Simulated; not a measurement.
# CdTe (P6_3mc): phonons

Computed with PBEsol, PAW on the program's default frozen-core files (fitted under PBE), scalar-relativistic; not a measurement.

The cell comes from a PAW relaxation under the same functional.

The structure is one entry of a database and needn't be the stable phase.

Command:

```sh
dft run input.yaml --threads 1 --pin off --max-ram 3072MiB --backend cpu --events-out ev --progress --plain --runs-dir out
```

Input file:

```yaml
crystal:
  lattice:
    - [4.58461657185, 0.0, 0.0]
    - [-2.29230828593, 3.97039441784, 0.0]
    - [0.0, 0.0, 7.51883865944]
  atoms:
    - { symbol: Cd, position: [0.333333333333, 0.666666666667, 0.000283377367] }
    - { symbol: Cd, position: [0.666666666667, 0.333333333333, 0.500283377367] }
    - { symbol: Te, position: [0.333333333333, 0.666666666667, 0.374716622633] }
    - { symbol: Te, position: [0.666666666667, 0.333333333333, 0.874716622633] }
kpoints:
  mp_grid: { grid: [6, 6, 4] }
scf:
  occupations: { method: fixed }
hamiltonian:
  xc: pbesol
  pseudopotentials: { kind: paw }
phonons:
  method: dfpt
  dielectric: true
  rigid_motions: translations
```

Output:

```
Warning: RAYON_NUM_THREADS=1 ignored (pool sized by the plan → 1); use --threads N
Engine: dft, x86_64-unknown-linux-gnu
Pseudopotentials: kind: paw
Pseudopotential: Cd, paw, valence charge 20, recommended cutoff 420 eV (normal), Cd.paw
Pseudopotential: Te, paw, valence charge 16, recommended cutoff 420 eV (normal), Te.paw
Functional definition: PBEsol
  exchange = pbesol_x
  correlation = pbesol_c
Crystal: 4 atoms, lattice volume = 136.863 Å³
Basis set: ecut = 420 eV, 2707 PW (Γ), exchange–correlation on 64×64×108 points (8 copies of the dense FFT grid, shifted against one another)
Bands: 44, of which v1, the nominal top of the filled ones, is band 36 counted from 1 (35 counted from 0)
Symmetry: 12 space group operations
k-points: 47 of 144 (irreducible under 2 space group operations, time reversal used)
Non-local potential: Cd, projectors of the file, l = 0: 3, l = 1: 2, l = 2: 2, l = 3: 1
Non-local potential: Te, projectors of the file, l = 0: 2, l = 1: 2, l = 2: 2, l = 3: 2
PAW form: soft (Blöchl's): semilocal exchange-correlation on the pseudo side does not see the compensation charge
PAW frozen core: Cd, regenerated for the run's functional, and the local potential with it (the file was generated under x = pbe(κ = 0.804, μ = 0.2195149727645171), c = pbe(β = 0.06672455060314922))
PAW frozen core: Te, regenerated for the run's functional, and the local potential with it (the file was generated under x = pbe(κ = 0.804, μ = 0.2195149727645171), c = pbe(β = 0.06672455060314922))
PAW one-centre angular grid: Cd, 590 points (default); XC on 64 Gauss nodes
PAW one-centre angular grid: Te, 590 points (default); XC on 64 Gauss nodes
Initial density: superposition of atomic densities (neutral atoms: chi_scale 0, normalization atom), corrected by the library's trained network
Initial wavefunctions: pseudopotential atomic-orbital guess
Functional: x = pbesol(κ = 0.804, μ = 0.12345679012345678), c = pbesol(β = 0.046)
SCF iter   1: F=—  HF=-30172.675202 eV  |F-HF|=—  |Δ(HF+E_count)|=         —  Δρ=3.70e-3  dr2=2.41e-2  ethr=1.77e-3  ⟨swp⟩=5.0  Hψ=6547  notcnv=0  defer=280
preconditioner: auto → Resta (q_TF=auto, 2.451 Å⁻¹)  ε∞=3.9  [insulator: Δε(μ)=0.655 eV  Ē_g=11.271 eV  n_scr=34 (ndim 8)  ℏωp=19.0 eV  f_vac=0.189  ε∞_Penn≈3.9]
SCF iter   2: F=—  HF=-30172.668507 eV  |F-HF|=—  |Δ(HF+E_count)|=   6.70e-3  Δρ=1.53e-3  dr2=5.57e-3  ethr=3.35e-5  ⟨swp⟩=2.1  Hψ=3378  notcnv=0  defer=282
SCF iter   3: F=—  HF=-30172.667683 eV  |F-HF|=—  |Δ(HF+E_count)|=   8.24e-4  Δρ=3.71e-4  dr2=3.41e-4  ethr=7.73e-6  ⟨swp⟩=2.6  Hψ=2923  notcnv=0  defer=281
SCF iter   4: F=—  HF=-30172.667839 eV  |F-HF|=—  |Δ(HF+E_count)|=   1.55e-4  Δρ=1.68e-4  dr2=6.71e-5  ethr=4.73e-7  ⟨swp⟩=2.0  Hψ=3302  notcnv=0  defer=281
SCF iter   5: F=—  HF=-30172.667888 eV  |F-HF|=—  |Δ(HF+E_count)|=   4.92e-5  Δρ=6.20e-5  dr2=9.74e-6  ethr=9.31e-8  ⟨swp⟩=2.0  Hψ=2781  notcnv=0  defer=258
SCF iter   6: F=—  HF=-30172.667917 eV  |F-HF|=—  |Δ(HF+E_count)|=   2.93e-5  Δρ=2.19e-5  dr2=7.16e-7  ethr=1.35e-8  ⟨swp⟩=2.0  Hψ=2780  notcnv=0  defer=191
[... 20 lines left out ...]
DFPT response loops at Γ: mixed as the last ones told, above
WARN: field response: inside a basis, on 14×14×8 points, no mesh in reach settles it: take ε∞, Z* and everything formed from them with what they may err, as stated (eps_inf_uncertainty, zstar_uncertainty_e), and compare with ...
WARN: field response: ε∞ stands inside a basis, on 14×14×8 points; the force constants stand on the 6×6×4 k-mesh, whose period is 7.96 times the interband length at k = (0.0000, 0.0000, 0.0000), direct gap 0.683 eV, under 14: ...
SCF converged after 10 iterations
Free energy (F): -30172.667922 eV
Harris-Foulkes:  -30172.667922 eV  (|F-HF|=0.00e0)
Internal energy: -30172.667922 eV  (E = F + TS)
E sigma→0 (E₀):  -30172.667922 eV
Fermi energy:    7.263736 eV
--- Per-component energies (eV) ---
  E_band       = -1591.541510
  E_kinetic    = 1371.451987
  E_local      = -10891.223310  (includes V_loc(G=0)·N_el)
  E_nonlocal   = -542.351135
  E_hartree    = 5480.745822
  E_xc         = -597.138839
  E_vxc        = -649.791789  (∫ρ·V_xc dr)
  E_paw        = -17197.901293  (= ΣΔE_a)
  E_vpaw       = -1841.118436  (= ΣTr[D̂ρ^β])
  E_aug_tail   = -0.000290  (compensation charges beyond the density's cutoff)
  E_ewald      = -7797.684414
  E_core_change = 1.433550  (= ΣΔE_core)
  E_smearing   = -0.000000  (= −TS)
  E_closure    = -0.000000  (closes the sum)
  Σ components = -30172.667922   (vs F -30172.667922, Δ=0.00e0)
  k mesh reduced under 2 symmetry operations, with k and −k counted as one. Each operation leaves every solved perturbation unchanged. A smaller set is not considered because the run solves the response to a homogeneous field
  ASR residual: 1.581e-4 → 0.000e0 eV/Å²; symmetrization residual: 1.258e-4 eV/Å²
  ASR residual per site (eV/Å²): 4.40e-5 4.40e-5 1.58e-4 1.58e-4
  Γ frequencies (cm⁻¹): 0.00 0.00 0.00 27.21 27.21 106.23 139.92 141.30 141.30 142.26 142.26 143.20
  ε∞ (high-frequency dielectric tensor):
        8.648189     0.000000    -0.000000
        0.000000     8.648189    -0.000000
       -0.000000    -0.000000     8.724195
  ε⁰ (static dielectric tensor: ions relaxed, cell fixed):
       11.235096     0.000000     0.000000
        0.000000    11.235096    -0.000000
        0.000000    -0.000000    11.743196
  ε⁰ − ε∞ (ionic part):
        2.586907     0.000000     0.000000
        0.000000     2.586907    -0.000000
        0.000000    -0.000000     3.019001
  softest optical mode at Γ: 27.21 cm⁻¹; the repairs (sum rule, projections) moved no ω² at Γ by more than (2.00 cm⁻¹)²
  Born effective charges Z* (e; rows j = field, columns β = displacement):
    site 0:
         2.08596    0.00000   -0.00000
         0.00000    2.08596   -0.00000
         0.00000    0.00000    2.21646
    site 1:
         2.08596    0.00000    0.00000
         0.00000    2.08596   -0.00000
         0.00000   -0.00000    2.21646
    site 2:
        -2.08596   -0.00000   -0.00000
        -0.00000   -2.08596    0.00000
         0.00000   -0.00000   -2.21646
    site 3:
        -2.08596   -0.00000   -0.00000
        -0.00000   -2.08596    0.00000
        -0.00000   -0.00000   -2.21646
  Z* charge neutrality: 1.107e-2 e pre-enforcement
  solved inside a basis spanned on kpoints, on 14×14×8 k-points transformed towards the longest dipole, which do not settle them: ε∞ is read to err by 1.7e-1, Z* by 1.5e-1 e (field_mesh: kpoints solves on kpoints); Z* is ...
  optical modes at Γ without the LO–TO term, one row a degenerate level:
      ω (cm⁻¹)  modes    IR ((D/Å)²/amu)
         27.21      2             0.0000
        106.23      1             0.0000
        139.92      1             3.7930
        141.30      2             0.0000
        142.26      2             6.7189
        143.20      1             0.0000
  optical modes at Γ + LO–TO along q̂ = [1.0000, 0.0000, 0.0000]:
      ω (cm⁻¹)  modes    IR ((D/Å)²/amu)
         27.21      2             0.0000
        106.23      1             0.0000
        139.92      1             3.7930
        141.30      2             0.0000
        142.26      1             3.3594
        143.20      1             0.0000
        162.15      1             3.3594
  optical modes at Γ + LO–TO along q̂ = [0.0000, 1.0000, 0.0000]:
      ω (cm⁻¹)  modes    IR ((D/Å)²/amu)
         27.21      2             0.0000
        106.23      1             0.0000
        139.92      1             3.7930
        141.30      2             0.0000
        142.26      1             3.3594
        143.20      1             0.0000
        162.15      1             3.3594
  optical modes at Γ + LO–TO along q̂ = [0.0000, 0.0000, 1.0000]:
      ω (cm⁻¹)  modes    IR ((D/Å)²/amu)
         27.21      2             0.0000
        106.23      1             0.0000
        141.30      2             0.0000
        142.26      2             6.7189
        143.20      1             0.0000
        162.34      1             3.7930
```

The calculation finished and met its thresholds.

### Field response

Linear response of an insulating crystal by Kohn-Sham DFT to a field and to zone-centre displacements, local fields included; Born charges neutralised; LO modes for wave vectors along x and z; Cartesian axes as in the input.

- Dielectric electronic (x, y, z): 8.648, 8.648, 8.724
- Dielectric static (x, y, z): 11.24, 11.24, 11.74
- Highest phonon with field along x: 162.1 cm⁻¹
- Highest phonon with field along z: 162.3 cm⁻¹
- Highest phonon without field: 143.2 cm⁻¹

```
atom  born charge xx (e)  born charge yy (e)  born charge zz (e)
 Cd1               2.086               2.086               2.216
 Cd2               2.086               2.086               2.216
 Te3              -2.086              -2.086              -2.216
 Te4              -2.086              -2.086              -2.216
```

Zone-centre phonons:

Harmonic phonons of a crystal by Kohn-Sham DFT at the given cell, standard atomic masses, acoustic sum rule imposed; negative wavenumbers are unstable modes; optical zone-centre levels upwards with Mulliken labels, activity, and the element with most of the kinetic energy.

```
Point group : 6mm
```

| number | phonon wavenumber (cm⁻¹) | label | infrared | raman | lead element |
| --- | --- | --- | --- | --- | --- |
| 1 | 27.2 | E2 | no | yes | Cd |
| 2 | 106.2 | B1 | no | no | Cd |
| 3 | 139.9 | A1 | yes | yes | Cd |
| 4 | 141.3 | E2 | no | yes | Te |
| 5 | 142.3 | E1 | yes | yes | Cd |
| 6 | 143.2 | B1 | no | no | Te |

Caveats: frozen-core PAW files fitted under PBE, their cores solved anew for the functional of the run; zone-boundary modes aren't tested; field response not resolved by the mesh; no LO-TO term at the zone centre.

Time and hardware: 2.6 min on 1 thread of AMD EPYC 9R45 (Zen 5), on a shared host, peak memory 2.5 GiB.
